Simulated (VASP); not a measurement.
# MgO2 (Pa-3) in VASP: notebook, part 2 of 2

VASP 6.6.1. The steps go on from the part before.

### 3 Relaxation of cell and atoms, optPBE-vdW

Input file INCAR:

```
AGGAC    = 0.0          
ALGO     = Fast           # electronic algorithm
EDIFF    = 1E-6           # SCF threshold, eV
EDIFFG   = -0.02          # ionic threshold
ENCUT    = 600            # plane-wave cutoff, eV
GGA      = OR             # functional
IBRION   = 2              # ionic algorithm
ISIF     = 3              # what is computed and relaxed
ISMEAR   = -1             # smearing method
LASPH    = True           # aspherical terms in the spheres
LCHARG   = False          # write CHGCAR
LREAL    = False          # projectors in reciprocal space
LUSE_VDW = True         
LWAVE    = False          # write WAVECAR
NELM     = 100            # most SCF steps
NSW      = 40             # ionic steps
PREC     = Accurate       # precision mode
SIGMA    = 0.05           # smearing width, eV
```

Input file KPOINTS:

```
k-points
0
Gamma
  6 6 6
```

Input file POSCAR:

```
MgO2
1.0
    4.8286124700      0.0000000000      0.0000000000
    0.0000000000      4.8286124700      0.0000000000
    0.0000000000      0.0000000000      4.8286124700
Mg O
4 8
Direct
    0.0000000000      0.0000000000      0.0000000000
    0.5000000000      0.0000000000      0.5000000000
    0.5000000000      0.5000000000      0.0000000000
    0.0000000000      0.5000000000      0.5000000000
    0.5894244400      0.9105755600      0.0894244400
    0.9105755600      0.0894244400      0.5894244400
    0.0894244400      0.5894244400      0.9105755600
    0.4105755600      0.4105755600      0.4105755600
    0.5894244400      0.5894244400      0.5894244400
    0.9105755600      0.4105755600      0.0894244400
    0.0894244400      0.9105755600      0.4105755600
    0.4105755600      0.0894244400      0.9105755600
```

Potentials or basis: VASP PAW PBE potentials, release 64 (Mg, O).

Run with:

```console
$ cat potpaw_PBE.64/Mg/POTCAR potpaw_PBE.64/O/POTCAR > POTCAR
$ mpirun -np 1 vasp_std > vasp.out
```

Results (log left out):

```
Free energy                            : -47.5833 eV
Relaxed volume                         : 9.73 Å³/atom
Relaxed cell                           : a = 4.887 Å, b = 4.887 Å, c = 4.887 Å, α = 90.00°, β = 90.00°, γ = 90.00°
Space group after relaxing (to 0.05 Å) : Pa-3 (No. 205)
Energy gained by relaxing              : 6.6 meV/atom
Ionic steps                            : 5
Pressure after relaxing                : 0.0 GPa
Largest force after relaxing           : 0.010 eV/Å
Band gap on the k mesh                 : 3.76 eV, indirect (least direct gap 3.88 eV)
```

Forces in eV/Å, atoms in the order of the input:
```
Mg   0.000  0.000  0.000
Mg   0.000  0.000  0.000
Mg   0.000  0.000  0.000
Mg   0.000  0.000  0.000
O   -0.006  0.006 -0.006
O    0.006 -0.006 -0.006
O   -0.006 -0.006  0.006
O    0.006  0.006  0.006
O   -0.006 -0.006 -0.006
O    0.006  0.006 -0.006
O   -0.006  0.006  0.006
O    0.006 -0.006  0.006
```

Step by step:
```tsv
step	energy change (eV)	largest force (eV/Å)	pressure (GPa)	volume (Å³)
1	0.0000	0.4482	5.73	112.58
2	-0.0182	0.6972	-2.59	118.13
3	-0.0698	0.2175	1.03	115.48
4	-0.0794	0.0261	-0.27	116.92
5	-0.0796	0.0100	-0.04	116.71
```

Final structure:
```xyz
12
Lattice="4.8869 0.0000 0.0000 0.0000 4.8869 0.0000 0.0000 0.0000 4.8869" Properties=species:S:1:pos:R:3 pbc="T T T"
Mg    0.0000    0.0000    0.0000
Mg    2.4435    0.0000    2.4435
Mg    2.4435    2.4435    0.0000
Mg    0.0000    2.4435    2.4435
O     2.8834    4.4469    0.4400
O     4.4469    0.4400    2.8834
O     0.4400    2.8834    4.4469
O     2.0035    2.0035    2.0035
O     2.8834    2.8834    2.8834
O     4.4469    2.0035    0.4400
O     0.4400    4.4469    2.0035
O     2.0035    0.4400    4.4469
```

Levels at points of the mesh, in eV from the valence-band top:
```
           k point  band 26  band 27  band 28  band 29  band 30  band 31
(0.00, 0.00, 0.00)    -0.45     0.00     0.00     4.32     4.32     4.32
(0.50, 0.00, 0.00)    -0.67    -0.11    -0.11     3.82     3.82     4.20
(0.50, 0.50, 0.00)    -0.47    -0.47    -0.47     4.01     4.01     4.01
(0.50, 0.50, 0.50)    -0.54    -0.54    -0.54     4.26     4.26     4.26
```

Caveat: the PAW data sets were made with another functional, which shifts forces and pressure a little. A k mesh can miss the band edges.

### 4 Relaxation of cell and atoms, vdW-DF-cx

Input file INCAR:

```
SYSTEM = MgO2
  PREC = Accurate
  ENCUT = 600
  EDIFF = 1E-7
  ISMEAR = -1
  SIGMA = 0.05
  LREAL = .False.
  LASPH = .True.
  NELM = 100
  ALGO = Fast
  ISIF = 3
  LWAVE = .False.
  LCHARG = .False.
  GGA = CX
  LUSE_VDW = .True.
  AGGAC = 0.0
  IBRION = 2
  NSW = 40
  EDIFFG = -0.005
```

Input file KPOINTS:

```
Automatic mesh
0
Gamma
  6 6 6
  0 0 0
```

POSCAR is that of step 3.

Run with:

```console
$ cat potpaw_PBE.64/Mg/POTCAR potpaw_PBE.64/O/POTCAR > POTCAR
$ mpirun -np 1 vasp_std > vasp.out
```

The run converged. Its results:

| Item | Value |
| --- | --- |
| Free energy | -49.0495 eV |
| Relaxed volume | 9.51 Å³/atom |
| Relaxed cell | a = 4.851 Å, b = 4.851 Å, c = 4.851 Å, α = 90.00°, β = 90.00°, γ = 90.00° |
| Space group after relaxing (to 0.05 Å) | Pa-3 (No. 205) |
| Energy gained by relaxing | 0.9 meV/atom |
| Ionic steps | 5 |
| Pressure after relaxing | 0.0 GPa |
| Band gap on the k mesh | 3.87 eV, indirect (least direct gap 4.00 eV) |

The path:
```csv
step,energy change (eV),largest force (eV/Å),pressure (GPa),volume (Å³)
1,0.0000,0.1203,2.07,112.58
2,-0.0035,0.2555,-0.92,114.57
3,-0.0087,0.0971,0.35,113.69
4,-0.0101,0.0289,-0.12,114.27
5,-0.0102,0.0014,0.00,114.14
```

Final structure:
```
Mg O
1.0
     4.85072    0.00000    0.00000
     0.00000    4.85072    0.00000
     0.00000    0.00000    4.85072
Mg O
4 8
Direct
  0.00000 0.00000 0.00000
  0.50000 0.00000 0.50000
  0.50000 0.50000 0.00000
  0.00000 0.50000 0.50000
  0.58950 0.91050 0.08950
  0.91050 0.08950 0.58950
  0.08950 0.58950 0.91050
  0.41050 0.41050 0.41050
  0.58950 0.58950 0.58950
  0.91050 0.41050 0.08950
  0.08950 0.91050 0.41050
  0.41050 0.08950 0.91050
```

Levels at points of the mesh, in eV from the valence-band top:
| k point | band 24 | band 25 | band 26 | band 27 | band 28 | band 29 | band 30 | band 31 | band 32 | band 33 |
| --- | --- | --- | --- | --- | --- | --- | --- | --- | --- | --- |
| (0.00, 0.00, 0.00) | -0.48 | -0.48 | -0.48 | 0.00 | 0.00 | 4.47 | 4.48 | 4.48 | 4.48 | 6.55 |
| (0.50, 0.00, 0.00) | -0.85 | -0.71 | -0.71 | -0.12 | -0.12 | 3.93 | 3.93 | 4.35 | 4.35 | 8.81 |
| (0.50, 0.50, 0.00) | -0.67 | -0.48 | -0.48 | -0.48 | -0.48 | 4.13 | 4.13 | 4.13 | 4.13 | 9.59 |
| (0.50, 0.50, 0.50) | -0.73 | -0.56 | -0.56 | -0.56 | -0.56 | 4.42 | 4.42 | 4.42 | 4.42 | 9.47 |

Caveat: the PAW data sets were made with another functional, which shifts forces and pressure a little.

### 5 Relaxation of cell and atoms, vdW-DF2

Input file INCAR:

```
SYSTEM = MgO2
  PREC = Accurate
  ENCUT = 600
  EDIFF = 1E-7
  ISMEAR = -1
  SIGMA = 0.05
  LREAL = .False.
  LASPH = .True.
  NELM = 80
  ALGO = Fast
  ISIF = 3
  LWAVE = .False.
  LCHARG = .False.
  GGA = ML
  LUSE_VDW = .True.
  AGGAC = 0.0
  ZAB_VDW = -1.8867
  IBRION = 2
  NSW = 40
  EDIFFG = -0.02
```

Input file KPOINTS:

```
regular mesh
0
Gamma
  6 6 6
  0 0 0
```

POSCAR is that of step 4.

Run with:

```console
$ cat potpaw_PBE.64/Mg/POTCAR potpaw_PBE.64/O/POTCAR > POTCAR
$ mpirun -np 1 vasp_std > vasp.out
```

Results (log left out):

```
Free energy                            : -48.4494 eV
Relaxed volume                         : 9.97 Å³/atom
Relaxed cell                           : a = 4.928 Å, b = 4.928 Å, c = 4.928 Å, α = 90.00°, β = 90.00°, γ = 90.00°
Space group after relaxing (to 0.05 Å) : Pa-3 (No. 205)
Energy gained by relaxing              : 23.2 meV/atom
Ionic steps                            : 7
Pressure after relaxing                : 0.0 GPa
Band gap on the k mesh                 : 3.48 eV, indirect (least direct gap 3.58 eV)
```

The path:
```tsv
step	energy change (eV)	largest force (eV/Å)	pressure (GPa)	volume (Å³)
1	0.0000	1.0390	10.21	112.58
2	-0.0846	1.0400	-4.16	122.61
3	-0.2565	0.2898	1.73	117.76
4	-0.2787	0.0229	-0.27	119.92
5	-0.2788	0.0336	-0.20	119.84
6	-0.2789	0.0202	0.12	119.61
7	-0.2790	0.0006	-0.02	119.70
```

Final structure:
```cif
data_structure
_symmetry_space_group_name_H-M 'P 1'
_symmetry_Int_Tables_number 1
_cell_length_a 4.9283
_cell_length_b 4.9283
_cell_length_c 4.9283
_cell_angle_alpha 90.000
_cell_angle_beta 90.000
_cell_angle_gamma 90.000
_cell_volume 119.70
loop_
_atom_site_label
_atom_site_type_symbol
_atom_site_fract_x
_atom_site_fract_y
_atom_site_fract_z
_atom_site_occupancy
Mg1 Mg 0.00000 0.00000 0.00000 1
Mg2 Mg 0.50000 0.00000 0.50000 1
Mg3 Mg 0.50000 0.50000 0.00000 1
Mg4 Mg 0.00000 0.50000 0.50000 1
O1 O 0.59140 0.90860 0.09140 1
O2 O 0.90860 0.09140 0.59140 1
O3 O 0.09140 0.59140 0.90860 1
O4 O 0.40860 0.40860 0.40860 1
O5 O 0.59140 0.59140 0.59140 1
O6 O 0.90860 0.40860 0.09140 1
O7 O 0.09140 0.90860 0.40860 1
O8 O 0.40860 0.09140 0.90860 1
```

Levels at points of the mesh, in eV from the valence-band top:
```
           k point  band 25  band 26  band 27  band 28  band 29  band 30  band 31  band 32
(0.00, 0.00, 0.00)    -0.42    -0.42     0.00     0.00     3.97     3.97     3.97     3.98
(0.50, 0.00, 0.00)    -0.64    -0.64    -0.10    -0.10     3.53     3.53     3.87     3.87
(0.50, 0.50, 0.00)    -0.45    -0.45    -0.45    -0.45     3.70     3.70     3.70     3.70
(0.50, 0.50, 0.50)    -0.53    -0.53    -0.53    -0.53     3.92     3.92     3.92     3.92
```

Caveat: the PAW data sets were made with another functional, which shifts forces and pressure a little. A k mesh can miss the band edges.

### 6 Summary

| task | level | cell | cutoff (eV) | smearing | gap on the mesh (eV) | pressure (GPa) | relaxed volume (Å³/atom) | largest force (eV/Å) |
| --- | --- | --- | --- | --- | --- | --- | --- | --- |
| single point | PBE | as given | 520 | gaussian 0.013 eV | 3.95 | 5.3 | - | 0.09 |
| relaxation of cell and atoms | optPBE-vdW | relaxed | 600 | fermi-dirac 0.05 eV | 3.76 | 0.0 | 9.73 | 0.01 |
| relaxation of cell and atoms | vdW-DF-cx | relaxed | 600 | fermi-dirac 0.05 eV | 3.87 | 0.0 | 9.51 | - |
| relaxation of cell and atoms | vdW-DF2 | relaxed | 600 | fermi-dirac 0.05 eV | 3.48 | 0.0 | 9.97 | - |

Alike in all rows: potentials or basis VASP PAW PBE potentials, release 64 (Mg, O); no spin polarisation; k mesh 6 × 6 × 6.

Caveats: the PAW data sets were made with another functional, which shifts forces and pressure a little (some runs).

Absolute energies hang on the potentials; compare differences alone.
